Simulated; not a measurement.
A run of the program is set up as follows.

input.yaml

```yaml
crystal:
  lattice:
    - [0.0, 2.8084536552, 2.8084536552]
    - [2.8084536552, 0.0, 2.8084536552]
    - [2.8084536552, 2.8084536552, 0.0]
  atoms:
    - { symbol: Se, position: [0.5, 0.5, 0.5] }
    - { symbol: Ge, position: [0.0, 0.0, 0.0] }
kpoints:
  mp_grid: { grid: [6, 6, 6] }
  band_path:
    path:
      - [0.0, 0.0, 0.0]
      - [0.5, 0.0, 0.5]
      - [0.5, 0.25, 0.75]
      - [0.375, 0.375, 0.75]
      - [0.0, 0.0, 0.0]
      - [0.5, 0.5, 0.5]
      - [0.625, 0.25, 0.625]
      - [0.5, 0.25, 0.75]
    npoints: 6
scf:
  occupations: { method: fermi_dirac, width: 0.05 }
hamiltonian:
  xc: pbesol
  pseudopotentials: { kind: all_electron, lapw: { basis_error: 0.001 } }
magnetization:
  noncollinear: true
  spin_orbit: true
output:
  forces: true
  stress: true
  eigenvalues: true
```

Potentials or basis: all-electron LAPW, relativistic spinors.

Run with:

```console
$ dft run input.yaml --threads 1 --pin off --max-ram 3072MiB --backend cpu --events-out ev --progress --plain --runs-dir out
```

(1) What does it give for the band gap along the path?

(2) Estimate the pressure.

Results:

(1) 0.22 eV, direct.

(2) -2.0 GPa.

The PBEsol band structure with spin-orbit coupling behind this (2 atoms in its input) needed 62 s on one thread of Arm Neoverse V1, with a peak memory of 0.38 GiB. The host was shared with other jobs. The program was a development build.
